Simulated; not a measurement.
Ti2CN:

```
Ti N C
1.0
     1.51362    0.87389    4.95553
    -1.51362    0.87389    4.95553
     0.00000   -1.74778    4.95553
Ti N C
2 1 1
Direct
  0.25077 0.25077 0.25077
  0.74923 0.74923 0.74923
  0.50000 0.50000 0.50000
  0.00000 0.00000 0.00000
```

The cell comes from a database or a generator and needn't be the stable form of this composition.

Base run:

```yaml
Program: an electronic-structure code
Functional: PBEsol
Potentials_or_basis: all-electron LAPW, scalar-relativistic
Cutoff: 308 eV
Density_cutoff: 1234 eV
Basis_error_allowed: 0.002 eV/atom
k_mesh: 10 × 10 × 10
Occupations: fermi-dirac, width 0.05 eV
Spin: no spin polarisation
```

Its results: pressure -6.8 GPa; largest force 0.103 eV/Å.

Task: The run is repeated on the same cell with these changes: functional from PBEsol to LDA. What comes out?

Result: Pressure -13.0 GPa; largest force 0.135 eV/Å.

LDA binds more tightly than PBEsol, so the same cell stands under less pressure.

Not every run made on this cell is shown here.

Wall time of the runs with 4 atoms in the input: PBEsol band structure, 15 s; LDA band structure, 15 s. They ran on 2 threads of Intel Xeon 6975P-C (Granite Rapids). Each time covers all that its run computed. The hosts were shared, so the times are rough. The program was a development build.
